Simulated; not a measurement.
# Ga2AsP: the cost of one run

Computed with an electronic-structure code (DFT PBE, scalar-relativistic, plane waves, PAW, unless a step's input says otherwise).

2 further runs of the same task are left out: 2 set aside as unsound or not needed.

## 1. The structure to begin with

Symmetry: R3m, No. 160, trigonal system. The conventional cell has a = 3.977 Å, b = 3.977 Å, c = 19.494 Å, α = 90.00°, β = 90.00°, γ = 120.00°. Ga (site symmetry 3m) has 3 P at 2.42 Å and 1 As at 2.48 Å as nearest neighbours. Ga (site symmetry 3m) has 1 P at 2.39 Å and 3 As at 2.45 Å as nearest neighbours. Around P (site symmetry 3m) lie 4 Ga at 2.39 to 2.42 Å. As (site symmetry 3m) has 4 Ga at 2.45 to 2.48 Å as nearest neighbours.

As a file:

```
Ga P As
1.0
     1.98836    1.14798    6.49801
    -1.98836    1.14798    6.49801
     0.00000   -2.29597    6.49801
Ga P As
2 1 1
Direct
  0.99746 0.99746 0.99746
  0.50263 0.50263 0.50263
  0.62505 0.62505 0.62505
  0.12486 0.12486 0.12486
```

It goes back to an entry of the Materials Project, which need not be the stable form.

It is the result of an earlier relaxation at this level (volume 22.25 Å³/atom; gap on the mesh: 0.73 eV).

## 2. What is varied

The energy is mapped over a normal mode and a strain (zone-centre modes of the cell shown).

- amplitude of mode 7 (240 cm⁻¹), largest displacement in the unstrained cell: 5 values from −0.111 to 0.111 Å
- equal normal strain along x and y: 5 values from −4 to 4 %

Nothing else is relaxed (the pattern is fixed in fractional coordinates). Energies count from the relaxed high-symmetry cell. Points are written as (first, second).

The modes come from a phonon run on the reference cell, made beforehand.

Displacement patterns for an amplitude of 1 (Å):

| atom | x1 | y1 | z1 |
| --- | --- | --- | --- |
| Ga1 | 0.000 | 0.000 | -0.658 |
| Ga2 | 0.000 | 0.000 | -0.246 |
| P3 | 0.000 | 0.000 | -0.384 |
| As4 | 0.000 | 0.000 | 1.000 |

## 3. The run at (−0.111 Å, −4 %)

File input.yaml:

```yaml
crystal:
  lattice:
    - [1.9088298968, 1.1020634547, 6.4980099556]
    - [-1.9088298968, 1.1020634547, 6.4980099556]
    - [0.0, -2.2041269095, 6.4980099556]
  atoms:
    - { symbol: Ga, position: [1.0012090912, 1.0012090912, 1.0012090912] }
    - { symbol: Ga, position: [0.5040303294, 0.5040303294, 0.5040303294] }
    - { symbol: P, position: [0.6272365185, 0.6272365185, 0.6272365185] }
    - { symbol: As, position: [0.1191626026, 0.1191626026, 0.1191626026] }
basis:
  ecutwfc: 420
kpoints:
  mp_grid: { grid: [9, 9, 9] }
hamiltonian:
  xc: pbe
  pseudopotentials: { kind: paw, paw: { folder: soft_1 } }
scf:
  occupations: { method: gaussian, width: 0.05 }
output:
  forces: true
  stress: true
  eigenvalues: true
```

Started as:

```console
dft run input.yaml --threads 1 --pin off --max-ram 2048MiB --backend cpu --events-out ev --progress --plain --runs-dir out
```

Q: Estimate wall time and peak memory on 1 thread of Intel Xeon Platinum 8488C (Sapphire Rapids), shared host.

About 12 s, with a peak of 0.5 GiB.
